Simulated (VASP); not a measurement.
Write the native input for VASP 6.6.1 that does the following.

* Task: electric field gradients
* Functional: PBE
* Potentials or basis: VASP PAW PBE potentials, release 64 (Li_sv, Hg)
* Cutoff: 520 eV
* k mesh: 12 × 12 × 12
* Occupations: fermi-dirac, width 0.05 eV
* Spin: no spin polarisation
* Dipole correction: no
* Further INCAR settings: ALGO = Normal; EDIFF = 1e-08; NBANDS = 14

The structure of LiHg lies in POSCAR:

```
LiHg
1.0
    3.2870000000      0.0000000000      0.0000000000
    0.0000000000      3.2870000000      0.0000000000
    0.0000000000      0.0000000000      3.2870000000
Li Hg
1 1
Direct
    0.0000000000      0.0000000000      0.0000000000
    0.5000000000      0.5000000000      0.5000000000
```

The input as run:

INCAR

```
PREC = Accurate ; ENCUT = 520
EDIFF = 1E-8 ; ISMEAR = -1
SIGMA = 0.05 ; LREAL = False
LASPH = True ; NELM = 100
ALGO = Normal ; ISIF = 2
LWAVE = False ; LCHARG = False
GGA = PE ; LEFG = True
NBANDS = 14
```

KPOINTS

```
regular mesh
0
Gamma
  12 12 12
```

Potentials or basis: VASP PAW PBE potentials, release 64 (Li_sv, Hg).

The run is started by

```sh
$ cat potpaw_PBE.64/Li_sv/POTCAR potpaw_PBE.64/Hg/POTCAR > POTCAR
$ mpirun -np 1 vasp_std > vasp.out
```

It gave:

```yaml
Band_gap_on_the_k_mesh: none (metal or under the smearing width)
```

Wall time 22 s on 1 thread of Intel(R) Xeon(R) Platinum 8488C (Sapphire Rapids) (shared host), peak memory 0.16 GiB.
